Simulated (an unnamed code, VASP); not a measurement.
**One calculation of Ni, two programs**

File INCAR:

```
PREC = Accurate
ENCUT = 600
EDIFF = 1E-6
ISMEAR = 0
SIGMA = 0.1
LREAL = F
LASPH = T
NELM = 150
ALGO = Fast
ISIF = 3
LWAVE = F
LCHARG = F
ISPIN = 2
MAGMOM = 0.82
LORBIT = 11
LMAXMIX = 4
GGA = PS
IBRION = 2
NSW = 80
EDIFFG = -0.05
```

KPOINTS

```
regular mesh
0
Gamma
  10 10 10
```

The input POSCAR:

```
Ni
1.0
    0.0000000000      1.8413208767      1.8413208767
    1.8413208767      0.0000000000      1.8413208767
    1.8413208767      1.8413208767      0.0000000000
Ni
1
Direct
    0.0000000000      0.0000000000      0.0000000000
```

Input for the unnamed code:

```yaml
crystal:
  lattice:
    - [0.0, 1.8413208767, 1.8413208767]
    - [1.8413208767, 0.0, 1.8413208767]
    - [1.8413208767, 1.8413208767, 0.0]
  atoms:
    - { symbol: Ni, position: [0.0, 0.0, 0.0], spin: 0.82 }
basis:
  ecutwfc: 420
kpoints:
  mp_grid: { grid: [10, 10, 10] }
hamiltonian:
  xc: pbesol
scf:
  occupations: { method: gaussian, width: 0.1 }
output:
  forces: true
  stress: true
  eigenvalues: true
  populations: true
magnetization:
  spin_polarized: true
relax:
  adjacent_minimum: "off"
  f_tol: 0.05
  max_steps: 60
  cell: { stress_tol: 0.5 }
```

Alike in both runs: task relaxation of cell and atoms; functional PBEsol; k mesh 10 × 10 × 10; occupations gaussian, width 0.1 eV; collinear spin.

|  | VASP | unnamed code |
| --- | --- | --- |
| version | VASP 6.6.1 | unnamed code |
| potentials or method | VASP PAW PBE potentials, release 64 (Ni) | scalar-relativistic, plane waves, PAW |
| plane-wave cutoff (eV) | 600 | 420 |
| valence electrons in the cell | 10 | 18 |

```tsv
	VASP	unnamed code	unnamed code less VASP
gap on the k mesh at the Fermi level, each at its own relaxed structure (eV)	none	none	-
net moment per atom (μB)	0.71	0.72	+0.016
size of the moment on the site where the two differ most (μB)	0.71	0.76	+0.045
relaxed volume (Å³/atom)	10.40	10.41	+0.005
relaxed cell length with the largest relative difference (Å)	2.450	2.451	+0.0004
energy change over the relaxation (meV/atom)	-206	-208	-2.1
```

Site moments also hang on the region over which each program counts them. A gap of «none» marks a metal or a gap that the smearing closes. The two sets of potentials don't hold the same shells in valence.

Caveats: the volume moved by over 15 % (VASP); the PAW data sets were made with another functional, which shifts forces and pressure a little (VASP).

Time and hardware:

- unnamed code: 12 s of wall time on 1 thread of an Arm Neoverse V1, started by `dft run input.yaml --threads 1 --pin off --max-ram 2560MiB --backend cpu --events-out ev --progress --plain --runs-dir out`.

Each run was timed once on a host shared with other jobs, which can slow it. The unnamed code's time covers its whole relaxation, of 6 steps. The unnamed code was a development build. These times show the scale of the cost.
